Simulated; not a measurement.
V2O5, one structure, two calculations

Cell: an entry of the Crystallography Open Database (COD) whose atoms were relaxed with PBE, the cell held.

```cif
data_V2O5
_symmetry_space_group_name_H-M 'Pmmn:1'
_symmetry_Int_Tables_number 59
_cell_length_a 3.5710
_cell_length_b 11.5440
_cell_length_c 4.3830
_cell_angle_alpha 90.000
_cell_angle_beta 90.000
_cell_angle_gamma 90.000
loop_
_atom_site_label
_atom_site_type_symbol
_atom_site_symmetry_multiplicity
_atom_site_Wyckoff_symbol
_atom_site_fract_x
_atom_site_fract_y
_atom_site_fract_z
V V 4 e 0.0000 0.3516 0.8877
O5 O 4 e 0.0000 0.1811 0.0057
O9 O 4 e 0.0000 0.3551 0.5264
O13 O 2 b 0.0000 0.5000 0.9982
```

One atom of each set is listed.

First run. All values are calculated (DFT, PBE, plane waves and PAW, scalar-relativistic, 420 eV cutoff, Γ-centred 6×2×5 k-points, Fermi–Dirac smearing 0.02 eV), not measured.

```json
{"site": "V", "V_zz (10²¹ V/m²)": "-0.80", "η": "0.40"}
{"site": "O5", "V_zz (10²¹ V/m²)": "-5.12", "η": "0.70"}
{"site": "O9", "V_zz (10²¹ V/m²)": "-1.22", "η": "0.67"}
{"site": "O13", "V_zz (10²¹ V/m²)": "-5.98", "η": "0.01"}
```

Second run. The same atoms and settings, except that the functional is r2SCAN and the cutoff is 500 eV.

Question: What does the second run give?

Answer: 

```json
{"site": "V", "V_zz": "-0.54", "η": "0.95", "change of V_zz": "+0.26"}
{"site": "O5", "V_zz": "-5.28", "η": "0.74", "change of V_zz": "-0.16"}
{"site": "O9", "V_zz": "-0.83", "η": "0.94", "change of V_zz": "+0.39"}
{"site": "O13", "V_zz": "-6.17", "η": "0.10", "change of V_zz": "-0.19"}
```

The largest change of V_zz is on O9, from -1.22 to -0.83. In per cent, |V_zz| changes by -32 on V, -32 to +3 on O (all sites that start above 0.5). Where |V_zz| stays above 0.1, η moves most on V, from 0.40 to 0.95.

For the second run: The largest force is 0.6 eV/Å, so the atoms aren't at the calculated equilibrium and relaxing them would move these values.

Time and hardware: two timed runs behind this (inputs of 14 atoms) needed 64 s of wall time each, on one thread of Arm Neoverse V1. Launch command: `dft run input.yaml --threads 1 --pin off --max-ram 2560MiB --backend cpu --events-out ev --progress --plain --runs-dir out`. The hosts were shared with other jobs. The program was a development build.
